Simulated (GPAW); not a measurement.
Input of a GPAW 26.7.0 run:

Contents of run.py:

```python
import spglib
from ase import Atoms
from ase.calculators.mixing import SumCalculator
from ase.eos import EquationOfState
from ase.io import Trajectory, read
from ase.units import GPa
from dftd3.ase import DFTD3
from gpaw import GPAW, PW

atoms = read('NiO.cif')
cell, positions, numbers = spglib.find_primitive(
    (atoms.cell[:], atoms.get_scaled_positions(), atoms.numbers), symprec=1e-4)
atoms = Atoms(numbers, cell=cell, scaled_positions=positions, pbc=True)
atoms.set_initial_magnetic_moments([1.0, 0.0])

traj = Trajectory('eos.traj', 'w')
volumes, energies = [], []
for x in [0.94, 0.96, 0.98, 1.0, 1.02, 1.04, 1.06]:
    a = atoms.copy()
    a.set_cell(atoms.cell * x**(1 / 3), scale_atoms=True)
    calc = GPAW(mode=PW(800),
                xc='MGGA_X_REVTPSS+MGGA_C_REVTPSS',
                kpts={'size': (8, 8, 8), 'gamma': True},
                occupations={'name': 'fermi-dirac', 'width': 0.05},
                nbands=22,
                convergence={'density': 1e-05, 'energy': 1e-05},
                eigensolver='davidson',
                maxiter=150,
                txt=f'eos-{x:.2f}.txt')
    a.calc = SumCalculator([calc, DFTD3(method='revtpss', damping='d3zero')])
    energies.append(a.get_potential_energy())
    volumes.append(a.get_volume())
    p = -a.get_stress()[:3].mean() / GPa
    calc.write(f'eos-{x:.2f}.gpw')
    traj.write(a)
    print(f'{x:.2f} {volumes[-1]:10.4f} A^3 {energies[-1]:14.6f} eV {p:9.3f} GPa', flush=True)

v0, e0, B = EquationOfState(volumes, energies, eos='birchmurnaghan').fit()
print(f'V0 = {v0:.4f} A^3, E0 = {e0:.6f} eV, B0 = {B / GPa:.2f} GPa')
```

The input NiO.cif:

```cif
data_NiO
_cell_length_a 4.17180328
_cell_length_b 4.17180328
_cell_length_c 4.17180328
_cell_angle_alpha 90.00000000
_cell_angle_beta 90.00000000
_cell_angle_gamma 90.00000000
_space_group_name_H-M_alt 'Fm-3m'
_space_group_name_Hall '-F 4 2 3'
_space_group_IT_number 225
loop_
_space_group_symop_operation_xyz
'x,y,z'
'-x,-y,-z'
'-y,x,z'
'y,-x,-z'
'-x,-y,z'
'x,y,-z'
'y,-x,z'
'-y,x,-z'
'x,-y,-z'
'-x,y,z'
'-y,-x,-z'
'y,x,z'
'-x,y,-z'
'x,-y,z'
'y,x,-z'
'-y,-x,z'
'z,x,y'
'-z,-x,-y'
'z,-y,x'
'-z,y,-x'
'z,-x,-y'
'-z,x,y'
'z,y,-x'
'-z,-y,x'
'-z,x,-y'
'z,-x,y'
'-z,-y,-x'
'z,y,x'
'-z,-x,y'
'z,x,-y'
'-z,y,x'
'z,-y,-x'
'y,z,x'
'-y,-z,-x'
'x,z,-y'
'-x,-z,y'
'-y,z,-x'
'y,-z,x'
'-x,z,y'
'x,-z,-y'
'-y,-z,x'
'y,z,-x'
'-x,-z,-y'
'x,z,y'
'y,-z,-x'
'-y,z,x'
'x,-z,y'
'-x,z,-y'
'x,y+1/2,z+1/2'
'-x,-y+1/2,-z+1/2'
'-y,x+1/2,z+1/2'
'y,-x+1/2,-z+1/2'
'-x,-y+1/2,z+1/2'
'x,y+1/2,-z+1/2'
'y,-x+1/2,z+1/2'
'-y,x+1/2,-z+1/2'
'x,-y+1/2,-z+1/2'
'-x,y+1/2,z+1/2'
'-y,-x+1/2,-z+1/2'
'y,x+1/2,z+1/2'
'-x,y+1/2,-z+1/2'
[... 41 lines left out ...]
'y+1/2,-x,z+1/2'
'-y+1/2,x,-z+1/2'
'x+1/2,-y,-z+1/2'
'-x+1/2,y,z+1/2'
'-y+1/2,-x,-z+1/2'
'y+1/2,x,z+1/2'
'-x+1/2,y,-z+1/2'
'x+1/2,-y,z+1/2'
'y+1/2,x,-z+1/2'
'-y+1/2,-x,z+1/2'
'z+1/2,x,y+1/2'
'-z+1/2,-x,-y+1/2'
'z+1/2,-y,x+1/2'
'-z+1/2,y,-x+1/2'
'z+1/2,-x,-y+1/2'
'-z+1/2,x,y+1/2'
'z+1/2,y,-x+1/2'
'-z+1/2,-y,x+1/2'
'-z+1/2,x,-y+1/2'
'z+1/2,-x,y+1/2'
'-z+1/2,-y,-x+1/2'
'z+1/2,y,x+1/2'
'-z+1/2,-x,y+1/2'
'z+1/2,x,-y+1/2'
'-z+1/2,y,x+1/2'
'z+1/2,-y,-x+1/2'
'y+1/2,z,x+1/2'
'-y+1/2,-z,-x+1/2'
'x+1/2,z,-y+1/2'
'-x+1/2,-z,y+1/2'
'-y+1/2,z,-x+1/2'
'y+1/2,-z,x+1/2'
'-x+1/2,z,y+1/2'
'x+1/2,-z,-y+1/2'
'-y+1/2,-z,x+1/2'
'y+1/2,z,-x+1/2'
'-x+1/2,-z,-y+1/2'
'x+1/2,z,y+1/2'
'y+1/2,-z,-x+1/2'
'-y+1/2,z,x+1/2'
'x+1/2,-z,y+1/2'
'-x+1/2,z,-y+1/2'
'x+1/2,y+1/2,z'
'-x+1/2,-y+1/2,-z'
'-y+1/2,x+1/2,z'
'y+1/2,-x+1/2,-z'
'-x+1/2,-y+1/2,z'
'x+1/2,y+1/2,-z'
'y+1/2,-x+1/2,z'
'-y+1/2,x+1/2,-z'
'x+1/2,-y+1/2,-z'
'-x+1/2,y+1/2,z'
'-y+1/2,-x+1/2,-z'
'y+1/2,x+1/2,z'
'-x+1/2,y+1/2,-z'
'x+1/2,-y+1/2,z'
'y+1/2,x+1/2,-z'
'-y+1/2,-x+1/2,z'
'z+1/2,x+1/2,y'
'-z+1/2,-x+1/2,-y'
'z+1/2,-y+1/2,x'
'-z+1/2,y+1/2,-x'
'z+1/2,-x+1/2,-y'
'-z+1/2,x+1/2,y'
'z+1/2,y+1/2,-x'
'-z+1/2,-y+1/2,x'
'-z+1/2,x+1/2,-y'
'z+1/2,-x+1/2,y'
'-z+1/2,-y+1/2,-x'
'z+1/2,y+1/2,x'
'-z+1/2,-x+1/2,y'
'z+1/2,x+1/2,-y'
'-z+1/2,y+1/2,x'
'z+1/2,-y+1/2,-x'
'y+1/2,z+1/2,x'
'-y+1/2,-z+1/2,-x'
'x+1/2,z+1/2,-y'
'-x+1/2,-z+1/2,y'
'-y+1/2,z+1/2,-x'
'y+1/2,-z+1/2,x'
'-x+1/2,z+1/2,y'
'x+1/2,-z+1/2,-y'
'-y+1/2,-z+1/2,x'
'y+1/2,z+1/2,-x'
'-x+1/2,-z+1/2,-y'
'x+1/2,z+1/2,y'
'y+1/2,-z+1/2,-x'
'-y+1/2,z+1/2,x'
'x+1/2,-z+1/2,y'
'-x+1/2,z+1/2,-y'
loop_
_atom_site_label
_atom_site_type_symbol
_atom_site_symmetry_multiplicity
_atom_site_Wyckoff_symbol
_atom_site_fract_x
_atom_site_fract_y
_atom_site_fract_z
_atom_site_occupancy
Ni1 Ni 4 a 0.0000000000 0.0000000000 0.0000000000 1
O1 O 4 b 0.5000000000 0.0000000000 0.0000000000 1
```

Potentials or basis: GPAW PAW data sets (gpaw-data 1.2.1), pw.

Run with:

```console
$ OMP_NUM_THREADS=1 python run.py
```

Q: What does it give for the equilibrium volume?

A: 9.20 Å³/atom (rough: see the caveat).

Q: Estimate the bulk modulus.

A: 240 GPa (rough).

Energy against volume, from the lowest point:
| volume (Å³/atom) | energy (meV/atom) |
| --- | --- |
| 8.531 | 40.87 |
| 8.713 | 21.18 |
| 8.894 | 7.89 |
| 9.076 | 0.99 |
| 9.257 | 0.00 |
| 9.439 | 4.20 |
| 9.620 | 12.91 |

Caveat: the PAW data sets were made with another functional, which shifts forces and pressure a little.

The revTPSS+D3 equation of state behind this (2 atoms in its input) took 5.6 min of wall time on one thread of Intel Xeon 6975P-C (Granite Rapids). The host was shared with other jobs, which can slow a run.
